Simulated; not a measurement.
# MnI2 (P-3m1): a series of runs, part 2 of 2

Earlier steps stand in the parts before.

## (4) Relaxation of cell and atoms, PBEsol+U, collinear spin, ferromagnetic start

The input, input.yaml:

```yaml
crystal:
  lattice:
    - [4.16, 0.0, 0.0]
    - [-2.08, 3.6026656797, 0.0]
    - [0.0, 0.0, 6.82]
  atoms:
    - { symbol: I, position: [0.6666666667, 0.3333333333, 0.75] }
    - { symbol: I, position: [0.3333333333, 0.6666666667, 0.25] }
    - { symbol: Mn, position: [0.0, 0.0, 0.0], spin: 4.0 }
hamiltonian:
  xc: pbesol
  pseudopotentials: { kind: paw }
  hubbard: { sites: [{ species: Mn, l: d, u_eff: 6.0 }] }
magnetization:
  spin_polarized: true
kpoints:
  mp_grid: { grid: [7, 7, 4] }
scf:
  occupations: { method: fermi_dirac, width: 0.05 }
output:
  forces: true
  stress: true
  eigenvalues: true
relax:
  f_tol: 0.01
  max_steps: 40
  cell: { stress_tol: 0.05 }
```

Potentials or basis: built-in PAW.

Command:

```console
dft run input.yaml --threads 2 --pin off --max-ram 5632MiB --backend cpu --events-out ev --progress --plain --runs-dir out
```

Log:

```text
Warning: RAYON_NUM_THREADS=2 ignored (pool sized by the plan → 2); use --threads N
I: projections on atomic orbitals take those of the free atom [Kr] 4d10 5s2 5p5, of charge +0.00 (hamiltonian.pseudopotentials.projection_atoms); the dataset's partial waves leave at most 9.4e-6 of an orbital's norm unspanned inside its sphere
Mn: projections on atomic orbitals take those of the free atom [Ne] 3s2 3p6 3d5 4s2, of charge +0.00 (hamiltonian.pseudopotentials.projection_atoms); the dataset's partial waves leave at most 9.0e-7 of an orbital's norm unspanned inside its sphere
Engine: dft, x86_64-unknown-linux-gnu
Pseudopotentials: kind: paw
Pseudopotential: I, paw, valence charge 17, recommended cutoff 420 eV (normal), I.paw
Pseudopotential: Mn, paw, valence charge 15, recommended cutoff 420 eV (normal), Mn.paw
Functional definition: PBEsol
  exchange = pbesol_x
  correlation = pbesol_c
Crystal: 3 atoms, lattice volume = 102.212 Å³
Basis set: ecut = 420 eV, 1973 PW (Γ), exchange–correlation on 60×60×96 points (8 copies of the dense FFT grid, shifted against one another)
Bands: 32, of which v1, the nominal top of the filled ones, is band 25 counted from 1 (24 counted from 0)
Symmetry: 12 space group operations
Space group: P-3m1 (ITA 164), of the structure as read, at distance tolerance 4.7e-5 Å
Magnetic group: BNS 164.85 (UNI 1315), of the structure as read, at distance tolerance 4.7e-5 Å
k-points: 28 of 196
Non-local potential: I, projectors of the file, l = 0: 2, l = 1: 2, l = 2: 2, l = 3: 2
Non-local potential: Mn, projectors of the file, l = 0: 3, l = 1: 2, l = 2: 3, l = 3: 1
PAW form: soft (Blöchl's): semilocal exchange-correlation on the pseudo side does not see the compensation charge
PAW frozen core: I, regenerated for the run's functional, and the local potential with it (the file was generated under x = pbe(κ = 0.804, μ = 0.2195149727645171), c = pbe(β = 0.06672455060314922))
PAW frozen core: Mn, regenerated for the run's functional, and the local potential with it (the file was generated under x = pbe(κ = 0.804, μ = 0.2195149727645171), c = pbe(β = 0.06672455060314922))
PAW one-centre angular grid: I, 590 points (default); XC on 64 Gauss nodes
PAW one-centre angular grid: Mn, 590 points (default); XC on 64 Gauss nodes
Initial density: superposition of atomic densities (chi_scale 0.1, normalization cell, long waves kept (reshape's long-wave potential 0.12 eV rms))
Starting moments: Σ|m| = 4 μB on 1 of 3 sites
Initial wavefunctions: pseudopotential atomic-orbital guess
[... 200 lines left out ...]
  E_band       = -1145.199094
  E_kinetic    = 673.456975
  E_local      = -7122.400943  (includes V_loc(G=0)·N_el)
  E_nonlocal   = 77.379575
  E_hartree    = 3389.282372
  E_xc         = -362.433940
  E_vxc        = -395.584580  (∫ρ·V_xc dr)
  E_hubbard    = 0.587922  (on-site DFT+U / exact-exchange correction)
  E_vhub       = -14.411642  (the Hubbard potential's part of the band-sum identity)
  E_paw        = -10750.739058  (= ΣΔE_a)
  E_vpaw       = -1142.203020  (= ΣTr[D̂ρ^β])
  E_aug_tail   = 0.000008  (compensation charges beyond the density's cutoff)
  E_ewald      = -4639.593557
  E_core_change = 0.993934  (= ΣΔE_core)
  E_smearing   = -0.000000  (= −TS)
  E_closure    = -0.000000  (closes the sum)
  Σ components = -18733.466712   (vs F -18733.466712, Δ=0.00e0)
--- Forces (eV/Å), atoms counted from 1 ---
  atom   1  I     -0.00000000    -0.00000000     0.00068333
  atom   2  I      0.00000000     0.00000000    -0.00068333
  atom   3  Mn     0.00000000     0.00000000     0.00000000
  max |Σ_I F_I| component: 4.63e-18 eV/Å
--- Stress (GPa, compression-positive) ---
       -0.026754       0.000000       0.000000
        0.000000      -0.026754      -0.000000
        0.000000      -0.000000      -0.000950
  P = ⅓ Tr σ = -0.0182 GPa (-0.182 kbar)
--- Band table (eV; the first three rows and the last of 56) ---
  k-point 0 ↑: bands = ["-76.0151", "-44.8684", "-44.8684", "-44.8651", "-38.2105", "-38.2105", "-38.2101", "-38.2101", "-38.1988", "-38.1988", "-38.1978", "-38.1978", "-38.1930", "-38.1926", "-6.7423", "-6.0211", "-0.5849", "-0.5849", "-0.5427", "-0.2771", "-0.2771", "2.0176", "5.2837", "5.2837", "5.2965", "5.6101", "5.6101", "8.6742", "9.9294", "11.9184", "11.9184", "13.6165"]
  k-point 1 ↑: bands = ["-76.0151", "-44.8684", "-44.8684", "-44.8651", "-38.2105", "-38.2105", "-38.2101", "-38.2101", "-38.1988", "-38.1988", "-38.1979", "-38.1979", "-38.1929", "-38.1926", "-6.6898", "-6.0942", "-0.5843", "-0.5843", "-0.5205", "-0.2772", "-0.2772", "2.2772", "4.6713", "5.2379", "5.2379", "5.6653", "5.6653", "9.2468", "9.9742", "11.8398", "11.8398", "13.5409"]
  k-point 2 ↑: bands = ["-76.0151", "-44.8684", "-44.8684", "-44.8651", "-38.2105", "-38.2105", "-38.2101", "-38.2101", "-38.1987", "-38.1987", "-38.1979", "-38.1979", "-38.1929", "-38.1926", "-6.6213", "-6.1829", "-0.5837", "-0.5837", "-0.4997", "-0.2774", "-0.2774", "2.6909", "3.9769", "5.2016", "5.2016", "5.7110", "5.7110", "9.8001", "9.9859", "11.7664", "11.7664", "13.4984"]
  k-point 27 ↓: bands = ["-71.0357", "-39.9691", "-39.9689", "-39.9626", "-38.2051", "-38.2048", "-38.2048", "-38.2046", "-38.1935", "-38.1930", "-38.1930", "-38.1928", "-38.1869", "-38.1869", "-5.8488", "-5.7811", "2.2595", "2.6632", "3.0028", "3.5137", "4.5802", "4.6773", "9.7953", "9.9228", "9.9621", "10.1736", "10.2124", "10.9342", "11.5248", "11.8854", "13.1862", "13.7052"]
--- Relaxed structure (6 steps of the walk, 5 accepted, 1 SCFs on fresh bases) ---
  F+E_penalty+E_count = -18733.46671206 eV   max|allowed force component| = 6.833e-4 eV/Å   (the final SCF, on the basis selected at the relaxed cell)
  cell:  # Å, volume = 104.7979 Å³
    - [4.159814210647461, -5.472689952957497e-33, 1.1706479412916586e-17]
    - [-2.0799071053237306, 3.602504781444213, -5.8532397064582954e-18]
    - [1.9191872499175612e-17, 1.0300597126632965e-33, 6.99316960698271]
  atoms:
    - { symbol: I, position: [0.6666666666666666, 0.33333333333333337, 0.761060792235421] }
    - { symbol: I, position: [0.33333333333333337, 0.6666666666666667, 0.23893920776457891] }
    - { symbol: Mn, position: [-1.374119524793981e-34, 2.3852129754492562e-35, -3.7092061506874214e-68] }
```

Wall time 99 s (2 threads of Intel Xeon at 2.50GHz (Skylake/Cascade Lake), shared host); peak memory 0.59 GiB.

Results:

```yaml
Free_energy: -18733.4667 eV
Relaxed_volume: 34.93 Å³/atom
Relaxed_cell: a = 4.160 Å, b = 4.160 Å, c = 6.993 Å, α = 90.00°, β = 90.00°, γ = 120.00°
Space_group_after_relaxing_to_0.05_Å: P-3m1 (No. 164)
Energy_gained_by_relaxing: 3.5 meV/atom
Ionic_steps: 7
Pressure_after_relaxing: 0.0 GPa
Band_gap_on_the_k_mesh: 2.90 eV, indirect (least direct gap 3.06 eV)
Net_moment: 5.00 μB per cell
Absolute_moment: 5.01 μB per cell
Site_moments: I +0.02; Mn +4.70 μB
```

The path:
```csv
step,energy change (eV),largest force (eV/Å),volume (Å³)
1,0.0000,0.2069,102.21
2,-0.0094,0.0113,103.52
3,-0.0098,0.0067,103.85
4,-0.0101,0.0093,104.42
5,-0.0101,0.0007,104.80
6,-0.0105,0.0007,104.80
7,-0.0105,0.0007,104.80
```

Final structure:
```
I Mn
1.0
     4.15981    0.00000    0.00000
    -2.07991    3.60250    0.00000
     0.00000    0.00000    6.99317
I Mn
2 1
Direct
  0.66667 0.33333 0.76106
  0.33333 0.66667 0.23894
  0.00000 0.00000 0.00000
```

Eigenvalues of the final occupation matrices:
```csv
site,spin,trace,eigenvalues
site 1,1,4.99,1.00 1.00 1.00 1.00 1.00
site 1,2,0.20,0.01 0.01 0.01 0.08 0.08
```

Caveat: the magnetic or orbital state may not be the lowest; odd divisions of the mesh miss points on the zone boundary, where band edges often lie, so the gap on the mesh can be too wide; the plane-wave basis is chosen anew once the cell has moved, so the energies of steps on either side of that aren't comparable; spin-orbit coupling is left out, which moves the levels of the heavy elements; this functional lacks dispersion, which binds the layers, so the pressure and a relaxed spacing across them are unreliable; the PAW data sets come from PBE, with cores solved anew for the run's functional, which leaves a small shift of forces and pressure. Zero-point motion and thermal expansion aren't in these numbers.

## (5) Relaxation of cell and atoms, PBEsol+U, collinear spin, ferromagnetic start

input.yaml: that of step 4 with these lines changed.

```diff
@@ -12,3 +12,3 @@
   pseudopotentials: { kind: paw }
-  hubbard: { sites: [{ species: Mn, l: d, u_eff: 6.0 }] }
+  hubbard: { sites: [{ species: Mn, l: d, u_eff: 8.0 }] }
 magnetization:
```

Command:

```console
dft run input.yaml --threads 2 --pin off --max-ram 5632MiB --backend cpu --events-out ev --progress --plain --runs-dir out
```

It took 1.7 min on 2 threads of Intel Xeon at 2.50GHz (Skylake/Cascade Lake), shared host; peak memory 0.59 GiB.

Results (log left out):

| Quantity | Value |
| --- | --- |
| Free energy | -18733.2951 eV |
| Relaxed volume | 35.41 Å³/atom |
| Relaxed cell | a = 4.183 Å, b = 4.183 Å, c = 7.011 Å, α = 90.00°, β = 90.00°, γ = 120.00° |
| Space group after relaxing (to 0.05 Å) | P-3m1 (No. 164) |
| Energy gained by relaxing | 2.4 meV/atom |
| Ionic steps | 8 |
| Pressure after relaxing | 0.0 GPa |
| Largest force after relaxing | 0.003 eV/Å |
| Band gap on the k mesh | 2.89 eV, indirect (least direct gap 3.02 eV) |
| Net moment | 5.00 μB per cell |
| Absolute moment | 5.03 μB per cell |
| Site moments | I -0.00; Mn +4.75 μB |

Forces in eV/Å, atoms in the order of the input:
```
I    0.000  0.000  0.003
I    0.000  0.000 -0.003
Mn   0.000  0.000  0.000
```

The path:
```csv
step,energy change (eV),largest force (eV/Å),volume (Å³)
1,0.0000,0.1130,102.21
2,0.0000,0.1596,106.11
3,-0.0061,0.0158,105.01
4,-0.0064,0.0000,105.30
5,-0.0066,0.0077,106.00
6,-0.0066,0.0031,106.24
7,-0.0072,0.0031,106.24
8,-0.0072,0.0031,106.24
```

Final structure:
```
CELL_PARAMETERS angstrom
4.18312 0.00000 0.00000
-2.09156 3.62268 0.00000
0.00000 0.00000 7.01096
ATOMIC_POSITIONS crystal
I 0.66667 0.33333 0.76014
I 0.33333 0.66667 0.23986
Mn 0.00000 0.00000 0.00000
```

Levels at points of the mesh, in eV from the valence-band top:
Spin up:
```csv
k point,band 25,band 26,band 27,band 28,band 29,band 30
"(0.00, 0.00, 0.00)",-0.32,-0.10,-0.10,2.92,4.25,6.20
"(0.00, 0.00, -0.50)",-0.44,0.00,0.00,4.03,4.29,6.05
```
Spin down:
```csv
k point,band 18,band 19,band 20,band 21,band 22,band 23,band 24,band 25,band 26,band 27
"(0.00, 0.00, 0.00)",-0.82,-0.82,-0.29,-0.29,-0.28,3.63,4.68,4.84,4.84,4.95
"(0.00, 0.00, -0.50)",-1.58,-0.75,-0.75,-0.37,-0.37,4.30,4.78,4.84,4.84,5.26
```

Eigenvalues of the final occupation matrices:
```csv
site,spin,trace,eigenvalues
site 1,1,4.99,1.00 1.00 1.00 1.00 1.00
site 1,2,0.15,0.01 0.01 0.01 0.06 0.06
```

Caveat: the magnetic or orbital state may not be the lowest; odd divisions of the mesh miss points on the zone boundary, where band edges often lie, so the gap on the mesh can be too wide; the plane-wave basis is chosen anew once the cell has moved, so the energies of steps on either side of that aren't comparable; spin-orbit coupling is left out, which moves the levels of the heavy elements; this functional lacks dispersion, which binds the layers, so the pressure and a relaxed spacing across them are unreliable; the PAW data sets come from PBE, with cores solved anew for the run's functional, which leaves a small shift of forces and pressure.

## (6) The runs side by side

```csv
U,gap on the mesh (eV),pressure (GPa),moment (μB),relaxed volume (Å³/atom)
Mn d U = 4 eV,2.66,0.0,5.00,34.29
Mn d U = 5 eV,2.90,0.0,5.00,34.63
Mn d U = 6 eV,2.90,0.0,5.00,34.93
Mn d U = 8 eV,2.89,0.0,5.00,35.41
```

Alike in all rows: task relaxation of cell and atoms; level PBEsol+U; potentials or basis built-in PAW; spin collinear, ferromagnetic start; cell relaxed; k mesh 7 × 7 × 4; cutoff (eV) 420; smearing fermi-dirac 0.05 eV.

Caveats: the magnetic or orbital state may not be the lowest; odd divisions of the mesh miss points on the zone boundary, where band edges often lie, so the gap on the mesh can be too wide; the plane-wave basis is chosen anew once the cell has moved, so the energies of steps on either side of that aren't comparable; spin-orbit coupling is left out, which moves the levels of the heavy elements; this functional lacks dispersion, which binds the layers, so the pressure and a relaxed spacing across them are unreliable; the PAW data sets come from PBE, with cores solved anew for the run's functional, which leaves a small shift of forces and pressure.

Total energies depend on the potentials used, so only differences within one code and one set of settings carry meaning.
